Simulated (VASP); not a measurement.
Input of a VASP 6.6.1 run:

Contents of POSCAR:

```
LiBr
1.0
    0.0000000000      2.7506500000      2.7506500000
    2.7506500000      0.0000000000      2.7506500000
    2.7506500000      2.7506500000      0.0000000000
Br Li
1 1
Direct
    0.5000000000      0.5000000000      0.5000000000
    0.0000000000      0.0000000000      0.0000000000
```

INCAR.step1

```
SYSTEM = LiBr
PREC = Accurate ; ENCUT = 520
EDIFF = 1E-6 ; ISMEAR = 0
SIGMA = 0.02 ; LREAL = .FALSE.
LASPH = .TRUE. ; NELM = 60
ALGO = Normal ; ISIF = 2
LWAVE = .FALSE. ; LCHARG = .TRUE.
GGA = CA ; NBANDS = 12
```

The input KPOINTS.step1:

```
regular mesh
0
G
  8 8 8
  0 0 0
```

The input INCAR.step2:

```
SYSTEM = LiBr
PREC = Accurate ; ENCUT = 520
EDIFF = 1E-6 ; ISMEAR = 0
SIGMA = 0.05 ; LREAL = .FALSE.
LASPH = .TRUE. ; NELM = 60
ALGO = Normal ; ISIF = 2
LWAVE = .FALSE. ; LCHARG = .FALSE.
GGA = CA ; NBANDS = 12
ICHARG = 11
```

File KPOINTS.step2:

```
path GXWKGLUWLK,UX
20
line-mode
reciprocal
 0.0000000000  0.0000000000  0.0000000000  G
 0.5000000000  0.0000000000  0.5000000000  X

 0.5000000000  0.0000000000  0.5000000000  X
 0.5000000000  0.2500000000  0.7500000000  W

 0.5000000000  0.2500000000  0.7500000000  W
 0.3750000000  0.3750000000  0.7500000000  K

 0.3750000000  0.3750000000  0.7500000000  K
 0.0000000000  0.0000000000  0.0000000000  G

 0.0000000000  0.0000000000  0.0000000000  G
 0.5000000000  0.5000000000  0.5000000000  L

 0.5000000000  0.5000000000  0.5000000000  L
 0.6250000000  0.2500000000  0.6250000000  U

 0.6250000000  0.2500000000  0.6250000000  U
 0.5000000000  0.2500000000  0.7500000000  W

 0.5000000000  0.2500000000  0.7500000000  W
 0.5000000000  0.5000000000  0.5000000000  L

 0.5000000000  0.5000000000  0.5000000000  L
 0.3750000000  0.3750000000  0.7500000000  K

 0.6250000000  0.2500000000  0.6250000000  U
 0.5000000000  0.0000000000  0.5000000000  X
```

Potentials or basis: VASP PAW LDA potentials, release 64 (Br, Li_sv).

The run is started by

```bash
$ cat potpaw_LDA.64/Br/POTCAR potpaw_LDA.64/Li_sv/POTCAR > POTCAR
$ cp INCAR.step1 INCAR
$ cp KPOINTS.step1 KPOINTS
$ mpirun -np 1 vasp_std > vasp.out
$ cp INCAR.step2 INCAR
$ cp KPOINTS.step2 KPOINTS
$ mpirun -np 1 vasp_std > vasp.out
```

**Question.** What does it give for the band gap on the k mesh?

**Answer.** 4.67 eV, direct.

**Question.** Predict the band gap along the path.

**Answer.** 4.66 eV, indirect (least direct gap 4.67 eV).

Levels at the corners of the path, in eV from the valence-band top:
```csv
point,band 1,band 2,band 3,band 4,band 5,band 6,band 7,band 8,band 9,band 10
Γ,-43.35,-13.47,-0.01,-0.01,-0.01,4.66,10.34,10.34,10.34,11.93
X,-43.35,-12.80,-2.96,-1.17,-1.17,6.07,6.90,11.34,12.13,12.13
X,-43.35,-12.80,-2.96,-1.17,-1.17,6.07,6.90,11.34,12.13,12.13
W,-43.35,-12.80,-2.20,-2.20,-1.17,7.87,8.31,9.24,9.24,13.71
W,-43.35,-12.80,-2.20,-2.20,-1.17,7.87,8.31,9.24,9.24,13.71
K,-43.35,-12.82,-2.56,-1.89,-0.88,6.44,8.54,10.07,10.34,11.73
K,-43.35,-12.82,-2.56,-1.89,-0.88,6.44,8.54,10.07,10.34,11.73
Γ,-43.35,-13.47,-0.01,-0.01,-0.01,4.66,10.34,10.34,10.34,11.93
Γ,-43.35,-13.47,-0.01,-0.01,-0.01,4.66,10.34,10.34,10.34,11.93
L,-43.35,-12.99,-2.94,-0.27,-0.27,5.34,7.89,7.89,11.53,13.76
L,-43.35,-12.99,-2.94,-0.27,-0.27,5.34,7.89,7.89,11.53,13.76
U,-43.35,-12.82,-2.56,-1.89,-0.88,6.44,8.54,10.07,10.34,11.73
U,-43.35,-12.82,-2.56,-1.89,-0.88,6.44,8.54,10.07,10.34,11.73
W,-43.35,-12.80,-2.20,-2.20,-1.17,7.87,8.31,9.24,9.24,13.71
W,-43.35,-12.80,-2.20,-2.20,-1.17,7.87,8.31,9.24,9.24,13.71
L,-43.35,-12.99,-2.94,-0.27,-0.27,5.34,7.89,7.89,11.53,13.76
L,-43.35,-12.99,-2.94,-0.27,-0.27,5.34,7.89,7.89,11.53,13.76
K,-43.35,-12.82,-2.56,-1.89,-0.88,6.44,8.54,10.07,10.34,11.73
U,-43.35,-12.82,-2.56,-1.89,-0.88,6.44,8.54,10.07,10.34,11.73
X,-43.35,-12.80,-2.96,-1.17,-1.17,6.07,6.90,11.34,12.13,12.13
```

Caveat: the log is that of the step along the path at fixed density, whose energy, stress, charges and moments have no meaning. A hybrid or GW would open this gap; LDA tends to underestimate it.

The LDA band structure behind this (2 atoms in its input) needed 57 s (wall time) on one MPI rank of Intel Xeon Platinum 8488C (Sapphire Rapids). The host was shared, so the time is rough.
